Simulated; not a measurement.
## Ag: field gradients against cell size

Reference cell: an entry of the Crystallography Open Database (COD), whose atoms a relaxation with PBE at fixed cell left in place.

```
CELL_PARAMETERS angstrom
2.93000 0.00000 0.00000
-1.46500 2.53745 0.00000
0.00000 0.00000 4.79000
ATOMIC_POSITIONS crystal
Ag 0.33333 0.66667 0.25000
Ag 0.66667 0.33333 0.75000
```

Sites (sets of like atoms) are named by element and the number of their first atom in this list.

The numbers come from a DFT calculation (PBE, plane waves and PAW, scalar-relativistic, 420 eV cutoff, Γ-centred 18×18×10 k-points, Fermi–Dirac smearing 0.05 eV).

The cell is scaled uniformly, and the ions relax again at each size.

**Question.** How do the gradients (10²¹ V/m²) respond?

**Answer.** 

```
V/V₀   Ag V_zz (η)
0.94   0.14 (0.00)
0.96   0.11 (0.00)
0.98  0.098 (0.00)
1.00  0.094 (0.00)
1.02  0.098 (0.00)
1.04   0.10 (0.00)
1.06  0.096 (0.00)
```

With no gap above 0.1 eV, as in a metal, the gradients can converge slowly in k. Without spin–orbit coupling (the program notes it for Ag) the gradients can shift by some per cent, and by up to a factor of two, as the program warns.

Cost: 7 timed runs behind this (inputs of 2 atoms) took 8.4 to 11 s of wall time each (median 10 s), on one thread of Intel Xeon 6975P-C (Granite Rapids). Launch command: `dft run input.yaml --threads 1 --pin off --max-ram 3072MiB --backend cpu --events-out ev --progress --plain --runs-dir out`. The hosts were shared, and the program was a development build.
